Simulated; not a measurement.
# TiP (P6_3/mmc): notebook, part 2 of 2

## Step 3: Relaxation of cell and atoms, r2SCAN+U

input.yaml

```yaml
crystal:
  lattice:
    - [4.2339101657, 0.0, 0.0]
    - [-2.1169550828, 3.6666737608, 0.0]
    - [0.0, 0.0, 4.870924]
  atoms:
    - { symbol: Ti, position: [0.3333333333, 0.6666666667, 0.25] }
    - { symbol: Ti, position: [0.6666666667, 0.3333333333, 0.75] }
    - { symbol: P, position: [0.6666666667, 0.3333333333, 0.25] }
    - { symbol: P, position: [0.3333333333, 0.6666666667, 0.75] }
hamiltonian:
  xc: r2scan
  pseudopotentials: { kind: paw }
  hubbard: { sites: [{ species: Ti, l: d, u_eff: 6.0 }] }
kpoints:
  mp_grid: { grid: [7, 7, 6] }
scf:
  occupations: { method: fermi_dirac, width: 0.05 }
output:
  forces: true
  stress: true
  eigenvalues: true
  write_density: true
  write_potential: true
  elf: true
  volumetric_format: npy
relax:
  f_tol: 0.01
  max_steps: 40
  cell: { stress_tol: 0.05 }
```

Potentials or basis: built-in PAW.

The run is started by

```console
> dft run input.yaml --threads 2 --pin off --max-ram 5632MiB --backend cpu --events-out ev --progress --plain --runs-dir out
```

Log:

```text
Warning: RAYON_NUM_THREADS=2 ignored (pool sized by the plan → 2); use --threads N
Ti: projections on atomic orbitals take those of the free atom [Ne] 3s2 3p6 3d2 4s2, of charge +0.00 (hamiltonian.pseudopotentials.projection_atoms); the dataset's partial waves leave at most 4.1e-7 of an orbital's norm unspanned inside its sphere
P: projections on atomic orbitals take those of the free atom [Ne] 3s2 3p3, of charge +0.00 (hamiltonian.pseudopotentials.projection_atoms); the dataset's partial waves leave at most 1.0e-7 of an orbital's norm unspanned inside its sphere
Engine: dft, aarch64-unknown-linux-gnu
Pseudopotentials: kind: paw
Pseudopotential: Ti, paw, valence charge 12, recommended cutoff 500 eV (meta_gga), Ti.paw
Pseudopotential: P, paw, valence charge 5, recommended cutoff 500 eV (meta_gga), P.paw
Functional definition: r2SCAN
  parameter k0 = 0.174
  parameter k1 = 0.065
  parameter a1 = 4.9479
  exchange = r2scan_x(k0 = k0, k1 = k1, a1 = a1)
  correlation = r2scan_c
Crystal: 4 atoms, lattice volume = 75.618 Å³
Basis set: ecut = 500 eV, 1907 PW (Γ), exchange–correlation on 128×128×144 points (64 copies of the dense FFT grid, shifted against one another)
Bands: 21, of which v1, the nominal top of the filled ones, is band 17 counted from 1 (16 counted from 0)
Symmetry: 24 space group operations
Space group: P63/mmc (ITA 194), of the structure as read, at distance tolerance 4.2e-5 Å
k-points: 32 of 294
Non-local potential: Ti, projectors of the file, l = 0: 3, l = 1: 2, l = 2: 3, l = 3: 1
Non-local potential: P, projectors of the file, l = 0: 2, l = 1: 2, l = 2: 2
PAW form: soft (Blöchl's): semilocal exchange-correlation on the pseudo side does not see the compensation charge
PAW frozen core: Ti, regenerated for the run's functional (the file was generated under x = pbe(κ = 0.804, μ = 0.2195149727645171), c = pbe(β = 0.06672455060314922))
PAW frozen core: P, regenerated for the run's functional (the file was generated under x = pbe(κ = 0.804, μ = 0.2195149727645171), c = pbe(β = 0.06672455060314922))
PAW one-centre angular grid: Ti, 590 points (default); XC on 160 Gauss nodes
PAW one-centre angular grid: P, 302 points (default); XC on 160 Gauss nodes
Initial density: superposition of atomic densities (chi_scale 0.1, normalization cell, long waves of neutral atoms under a Hubbard term (reshape's long-wave potential 0.00 eV rms, cloud 2.67 Å wide))
Initial wavefunctions: pseudopotential atomic-orbital guess
Functional: x = r2scan, c = r2scan; τ floored in thin density (d = 2e-4 eV/Å³)
SCF iter   1: F=—  HF=-6520.132223 eV  |F-HF|=—  |Δ(HF+E_count)|=         —  Δρ=7.60e-2  dr2=6.50e0  dr2_τ=1.82e-1  ethr=3.10e-3  ⟨swp⟩=6.4  Hψ=3646  notcnv=0
preconditioner: auto → Kerker (q_TF=auto, 2.388 Å⁻¹)  [metal: Δε(μ)=0.056 eV  Ē_g=7.416 eV  σ=0.050 eV  W_gap=0.27  n_scr=20 (ndim 8)  ℏωp=18.1 eV  f_vac=0.000  D(μ)=4.19/eV (n_scr^D=40)]
SCF iter   2: F=—  HF=-6518.964472 eV  |F-HF|=—  |Δ(HF+E_count)|=    1.17e0  Δρ=2.79e-2  dr2=7.66e-1  dr2_τ=7.27e-2  ethr=3.10e-3  ⟨swp⟩=4.0  Hψ=1694  notcnv=0
SCF iter   3: F=—  HF=-6519.247886 eV  |F-HF|=—  |Δ(HF+E_count)|=   2.83e-1  Δρ=1.94e-2  dr2=3.57e-1  dr2_τ=9.72e-3  ethr=2.25e-3  ⟨swp⟩=2.4  Hψ=1084  notcnv=0
SCF iter   4: F=—  HF=-6519.454650 eV  |F-HF|=—  |Δ(HF+E_count)|=   2.07e-1  Δρ=8.32e-3  dr2=7.47e-2  dr2_τ=9.76e-4  ethr=1.05e-3  ⟨swp⟩=3.5  Hψ=1288  notcnv=0
SCF iter   5: F=—  HF=-6519.514485 eV  |F-HF|=—  |Δ(HF+E_count)|=   5.98e-2  Δρ=3.96e-3  dr2=8.75e-3  dr2_τ=3.71e-4  ethr=2.20e-4  ⟨swp⟩=4.4  Hψ=1720  notcnv=0
SCF iter   6: F=—  HF=-6519.546307 eV  |F-HF|=—  |Δ(HF+E_count)|=   3.18e-2  Δρ=3.97e-3  dr2=8.08e-3  dr2_τ=3.02e-4  ethr=2.57e-5  ⟨swp⟩=3.3  Hψ=1363  notcnv=0
SCF iter   7: F=—  HF=-6519.573272 eV  |F-HF|=—  |Δ(HF+E_count)|=   2.70e-2  Δρ=2.64e-3  dr2=3.40e-3  dr2_τ=1.41e-4  ethr=2.38e-5  ⟨swp⟩=3.1  Hψ=1419  notcnv=0
SCF iter   8: F=—  HF=-6519.596195 eV  |F-HF|=—  |Δ(HF+E_count)|=   2.29e-2  Δρ=9.87e-4  dr2=6.22e-4  dr2_τ=2.09e-5  ethr=1.00e-5  ⟨swp⟩=3.9  Hψ=1652  notcnv=0  defer=1
[... 76 lines left out ...]
SCF iter   3: F=—  HF=-6519.840992 eV  |F-HF|=—  |Δ(HF+E_count)|=   3.22e-9  Δρ=1.13e-6  dr2=9.01e-10  dr2_τ=9.96e-11  ethr=7.99e-12  ⟨swp⟩=2.5  Hψ=1314  notcnv=0
SCF iter   4: F=—  HF=-6519.840992 eV  |F-HF|=—  |Δ(HF+E_count)|=  8.14e-10  Δρ=4.73e-7  dr2=1.34e-10  dr2_τ=1.86e-11  ethr=2.65e-12  ⟨swp⟩=2.2  Hψ=1272  notcnv=0
SCF iter   5: F=—  HF=-6519.840992 eV  |F-HF|=—  |Δ(HF+E_count)|=  1.14e-10  Δρ=2.59e-7  dr2=5.90e-11  dr2_τ=2.87e-12  ethr=1.00e-12  ⟨swp⟩=8.2  Hψ=3682  notcnv=0
SCF iter   6: F=-6519.840992 eV  HF=-6519.840992 eV  |F-HF|=9.09e-13  |Δ(HF+E_count)|=  5.46e-12  Δρ=7.94e-8  dr2=6.48e-12  dr2_τ=1.87e-13  ethr=1.00e-12  ⟨swp⟩=6.7  Hψ=3206  notcnv=0
SCF 7 converged in 6 iterations: F = -6519.840992 eV  dr2 = 6.48e-12
relax step   7: F+E_penalty+E_count = -6519.84099249 eV  Δ(F+E_penalty+E_count) = -8.629e-6 eV  max|allowed force component| = 1.307e-16 eV/Å  Δτ_max = 0.0000 Å  P = -0.000 GPa  Ω = 84.044 Å³  stress off target by 9.21e-4 GPa  SCF on the basis re-selected at this cell (its energy is not comparable with the rows above)  (6 SCF iters)
basis re-selected at this cell: Δ(F+E_penalty+E_count) = -8.629e-6 eV, ΔP = +0.001 GPa vs the last step (what re-selecting the basis moved, of the pressure what is left beyond the Pulay correction that the steps carried, after the strain that the cell walked since its last selection, with what the two solves' SCF thresholds leave and, on support functions, any second-order correction that the steps lacked; it is no measure of the basis error at this ecutwfc). This SCF's stress stands 9.21e-4 GPa from its target on what of the cell is left free (relax.cell.stress_tol is 5.00e-2 GPa) and its largest allowed force component is 1.31e-16 eV/Å (relax.f_tol is 1.00e-2 eV/Å): within both
SCF converged after 6 iterations
Free energy (F): -6519.840992 eV
Harris-Foulkes:  -6519.840992 eV  (|F-HF|=9.09e-13)
Internal energy: -6519.821560 eV  (E = F + TS)
E sigma→0 (E₀):  -6519.831276 eV
Entropy (-TS):   -0.019433 eV (-4.858 meV/atom)
Fermi energy:    9.578372 eV
--- Per-component energies (eV) ---
  E_band       = -457.677427
  E_kinetic    = 682.378069
  E_local      = -2444.994696  (includes V_loc(G=0)·N_el)
  E_nonlocal   = 81.969051
  E_hartree    = 982.647203
  E_xc         = -303.057268
  E_vxc        = -395.631651  (∫ρ·V_xc dr)
  E_hubbard    = 9.234599  (on-site DFT+U / exact-exchange correction)
  E_vhub       = 3.239530  (the Hubbard potential's part of the band-sum identity)
  E_paw        = -3264.207786  (= ΣΔE_a)
  E_vpaw       = -373.728963  (= ΣTr[D̂ρ^β])
  E_aug_tail   = 0.000179  (compensation charges beyond the density's cutoff)
  E_vtau       = 23.796756  (kinetic-family band-sum trace: ∫τ·v_τ [+ j·A + Jᵃ·Aᵃ] dr)
  E_ewald      = -2263.102313
  E_core_change = -0.688599  (= ΣΔE_core)
  E_smearing   = -0.019433  (= −TS)
  E_closure    = 0.000000  (closes the sum)
  Σ components = -6519.840992   (vs F -6519.840992, Δ=0.00e0)
--- Forces (eV/Å), atoms counted from 1 ---
  atom   1  Ti     0.00000000     0.00000000     0.00000000
  atom   2  Ti    -0.00000000    -0.00000000     0.00000000
  atom   3  P      0.00000000     0.00000000     0.00000000
  atom   4  P      0.00000000    -0.00000000     0.00000000
  max |Σ_I F_I| component: 2.78e-17 eV/Å
--- Stress (GPa, compression-positive) ---
       -0.000921      -0.000000       0.000000
       -0.000000      -0.000921       0.000000
        0.000000       0.000000       0.000884
  P = ⅓ Tr σ = -0.0003 GPa (-0.003 kbar)
--- Band table (eV; the first three rows and the last of 32) ---
  k-point 0: bands = ["-51.8788", "-51.8704", "-27.1286", "-27.1286", "-27.1029", "-27.1029", "-26.9619", "-26.8959", "-3.5118", "-1.6691", "4.2915", "5.4347", "5.4347", "6.2484", "6.2484", "7.6066", "8.9340", "10.1675", "10.6122", "10.6122", "12.1460"]
  k-point 1: bands = ["-51.8782", "-51.8710", "-27.1269", "-27.1269", "-27.1046", "-27.1046", "-26.9581", "-26.9008", "-3.3716", "-1.7421", "4.1407", "5.4718", "5.4718", "6.1682", "6.1682", "6.7517", "9.4189", "10.6062", "10.7592", "10.7592", "12.0222"]
  k-point 2: bands = ["-51.8766", "-51.8725", "-27.1221", "-27.1221", "-27.1093", "-27.1093", "-26.9469", "-26.9139", "-2.9869", "-2.0067", "4.0694", "5.4888", "5.5828", "5.5828", "5.9763", "5.9763", "9.9953", "10.9089", "11.1156", "11.1156", "11.8166"]
  k-point 31: bands = ["-51.8724", "-51.8724", "-27.1286", "-27.1286", "-27.1198", "-27.1198", "-26.9251", "-26.9251", "-1.7436", "-1.7436", "3.7189", "3.7189", "5.4154", "5.4154", "5.7147", "5.7147", "9.3106", "9.3106", "10.5683", "10.5683", "12.0875"]
Occupation matrices written to <dir>
--- Relaxed structure (5 steps of the walk, 5 accepted, 2 SCFs on fresh bases) ---
  F+E_penalty+E_count = -6519.84099249 eV   max|allowed force component| = 1.307e-16 eV/Å   (the final SCF, on the basis selected at the relaxed cell)
  cell:  # Å, volume = 84.0435 Å³
    - [4.350926675169581, -2.966535702600979e-11, 0.0]
    - [-2.1754633375590995, 3.7680130307150543, 0.0]
    - [0.0, 0.0, 5.1263728484214095]
  atoms:
    - { symbol: Ti, position: [0.33333333333333326, 0.6666666666666664, 0.24999999999999994] }
    - { symbol: Ti, position: [0.6666666666666667, 0.33333333333333326, 0.7499999999999999] }
    - { symbol: P, position: [0.6666666666666667, 0.33333333333333326, 0.24999999999999994] }
    - { symbol: P, position: [0.33333333333333326, 0.6666666666666664, 0.7499999999999999] }
```

It took 43 s on 2 threads of Arm Neoverse V2, shared host; peak memory 0.63 GiB.

What came out:

```yaml
Free_energy: -6519.8410 eV
Relaxed_volume: 21.01 Å³/atom
Relaxed_cell: a = 4.351 Å, b = 4.351 Å, c = 5.126 Å, α = 90.00°, β = 90.00°, γ = 120.00°
Space_group_after_relaxing_to_0.05_Å: P6_3/mmc (No. 194)
Energy_gained_by_relaxing: 61.0 meV/atom
Ionic_steps: 7
Pressure_after_relaxing: 0.0 GPa
Band_gap_on_the_k_mesh: none (metal or under the smearing width)
```

Step by step:
```
step  energy change (eV)  largest force (eV/Å)  volume (Å³)
   1              0.0000                0.0000        75.62
   2             -0.2101                0.0000        81.25
   3             -0.2407                0.0000        83.80
   4             -0.2410                0.0000        84.02
   5             -0.2439                0.0000        84.02
   6             -0.2439                0.0000        84.04
   7             -0.2439                0.0000        84.04
```

Final structure:
```
Ti P
1.0
     4.35093    0.00000    0.00000
    -2.17546    3.76801    0.00000
     0.00000    0.00000    5.12637
Ti P
2 2
Direct
  0.33333 0.66667 0.25000
  0.66667 0.33333 0.75000
  0.66667 0.33333 0.25000
  0.33333 0.66667 0.75000
```

Eigenvalues of the final occupation matrices:
```csv
site,spin,trace,eigenvalues
site 1,1,1.27,0.06 0.06 0.28 0.28 0.58
site 2,1,1.27,0.06 0.06 0.28 0.28 0.58
```

Caveat: the plane-wave basis is chosen anew once the cell has moved, so the energies of steps on either side of that aren't comparable; U without spin polarisation on a metal has little footing; the PAW data sets come from PBE, with cores solved anew for the run's functional, which leaves a small shift of forces and pressure; the U is typed as a test and isn't derived for this compound.

## Step 4: Relaxation of cell and atoms, r2SCAN+U

Edit input.yaml of step 3 so:

```diff
@@ -13,3 +13,3 @@
   pseudopotentials: { kind: paw }
-  hubbard: { sites: [{ species: Ti, l: d, u_eff: 6.0 }] }
+  hubbard: { sites: [{ species: Ti, l: d, u_eff: 8.0 }] }
 kpoints:
@@ -22,6 +22,2 @@
   eigenvalues: true
-  write_density: true
-  write_potential: true
-  elf: true
-  volumetric_format: npy
 relax:
```

The run is started by

```console
> dft run input.yaml --threads 2 --pin off --max-ram 5632MiB --backend cpu --events-out ev --progress --plain --runs-dir out
```

It took 43 s on 2 threads of Arm Neoverse V2, shared host; peak memory 0.73 GiB.

It converged, with:

| Property | Result |
| --- | --- |
| Free energy | -6517.9724 eV |
| Relaxed volume | 25.20 Å³/atom |
| Relaxed cell | a = 4.567 Å, b = 4.567 Å, c = 5.580 Å, α = 90.00°, β = 90.00°, γ = 120.00° |
| Space group after relaxing (to 0.05 Å) | P6_3/mmc (No. 194) |
| Energy gained by relaxing | 385.8 meV/atom |
| Ionic steps | 7 |
| Pressure after relaxing | 0.0 GPa |
| Band gap on the k mesh | none (metal or under the smearing width) |

Step by step:
| step | energy change (eV) | largest force (eV/Å) | volume (Å³) |
| --- | --- | --- | --- |
| 1 | 0.0000 | 0.0000 | 75.62 |
| 2 | -0.9380 | 0.0000 | 85.51 |
| 3 | -1.3976 | 0.0000 | 92.85 |
| 4 | -1.5278 | 0.0000 | 99.42 |
| 5 | -1.5341 | 0.0000 | 101.00 |
| 6 | -1.5343 | 0.0000 | 100.80 |
| 7 | -1.5431 | 0.0000 | 100.80 |

Final structure:
```
CELL_PARAMETERS angstrom
4.56732 0.00000 0.00000
-2.28366 3.95541 0.00000
0.00000 0.00000 5.57964
ATOMIC_POSITIONS crystal
Ti 0.33333 0.66667 0.25000
Ti 0.66667 0.33333 0.75000
P 0.66667 0.33333 0.25000
P 0.33333 0.66667 0.75000
```

Levels at points of the mesh, in eV from the Fermi level:
| k point | band 16 | band 17 | band 18 | band 19 | band 20 | band 21 |
| --- | --- | --- | --- | --- | --- | --- |
| (0.00, 0.00, 0.00) | -1.94 | -1.16 | -0.13 | 2.59 | 2.61 | 3.07 |
| (0.00, 0.00, -0.50) | -2.41 | -0.05 | -0.05 | 3.44 | 3.44 | 3.44 |

Eigenvalues of the final occupation matrices:
| site | spin | trace | eigenvalues |
| --- | --- | --- | --- |
| site 1 | 1 | 1.08 | 0.03 0.03 0.09 0.09 0.84 |
| site 2 | 1 | 1.08 | 0.03 0.03 0.09 0.09 0.84 |

Caveat: the electronic state changed during the relaxation; the volume moved by over 15 %; the plane-wave basis is chosen anew once the cell has moved, so the energies of steps on either side of that aren't comparable; U without spin polarisation on a metal has little footing; the PAW data sets come from PBE, with cores solved anew for the run's functional, which leaves a small shift of forces and pressure; the U is typed as a test and isn't derived for this compound.

## Step 5: The runs side by side

```tsv
U	gap on the mesh (eV)	pressure (GPa)	relaxed volume (Å³/atom)
Ti d U = 5 eV	none	0.0	20.11
Ti d U = 6 eV	none	0.0	21.01
Ti d U = 8 eV	none	0.0	25.20
```

Alike in all rows: task relaxation of cell and atoms; level r2SCAN+U; potentials or basis built-in PAW; no spin polarisation; cell relaxed; k mesh 7 × 7 × 6; cutoff (eV) 500; smearing fermi-dirac 0.05 eV.

Caveats: the plane-wave basis is chosen anew once the cell has moved, so the energies of steps on either side of that aren't comparable; U without spin polarisation on a metal has little footing; the PAW data sets come from PBE, with cores solved anew for the run's functional, which leaves a small shift of forces and pressure; the U is typed as a test and isn't derived for this compound; the electronic state changed during the relaxation (some runs); the volume moved by over 15 % (some runs).

Total energies depend on the potentials used, so only differences within one code and one set of settings carry meaning.
